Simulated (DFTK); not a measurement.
Crystal: GdS.

```
CELL_PARAMETERS angstrom
0.00000 2.79560 2.79560
2.79560 0.00000 2.79560
2.79560 2.79560 0.00000
ATOMIC_POSITIONS crystal
Gd 0.00000 0.00000 0.00000
S 0.50000 0.50000 0.50000
```

The cell comes from a database or a generator and needn't be the stable form of this composition.

| Quantity | Value |
| --- | --- |
| Program | DFTK 0.8.2 |
| Task | single point |
| Functional | PBE |
| Potentials or basis | dojo.nc.sr.pbe.v0_4_1.standard.upf (PBE) for S; PseudoDojo 0.4 nc-sr-04-3plus (PBE, 4f in the core) for Gd |
| Cutoff | 871 eV |
| k mesh | 8 × 8 × 8 |
| Occupations | fermi-dirac, width 0.05 eV |
| Spin | no spin polarisation |

On this cell: largest force zero by symmetry; band gap on the k mesh none (metal or under the smearing width).

The same run follows on a disturbed copy (atoms moved at random, drawn with an rms of 0.05 Å):

```
Gd S
1.0
     0.00000    2.79560    2.79560
     2.79560    0.00000    2.79560
     2.79560    2.79560    0.00000
Gd S
1 1
Cartesian
  0.0029 0.0107 -0.0533
  2.7987 2.7915 2.7493
```

Problem. What does the disturbed cell give?

Solution. The energy (extrapolated to zero smearing) moves by +0.4 meV/atom; largest force 0.109 eV/Å; band gap on the k mesh none (metal or under the smearing width).

Forces on the atoms (eV/Å):
```
Gd   0.001 -0.098  0.046
S   -0.001  0.098 -0.047
```

Caveats: the 4f electrons are frozen in the core as for a trivalent ion, so they carry no moment and show no levels; the run has no spin polarisation.

Of two timed runs behind this (PBE single point; inputs of 2 atoms), the shorter took 2 min of wall time and the longer 41 min, on one thread of Intel Xeon Platinum 8259CL (Skylake/Cascade Lake) or Intel Xeon Platinum 8375C (Ice Lake). Launch command: `julia --threads=1 run.jl`. The hosts were shared with other jobs.
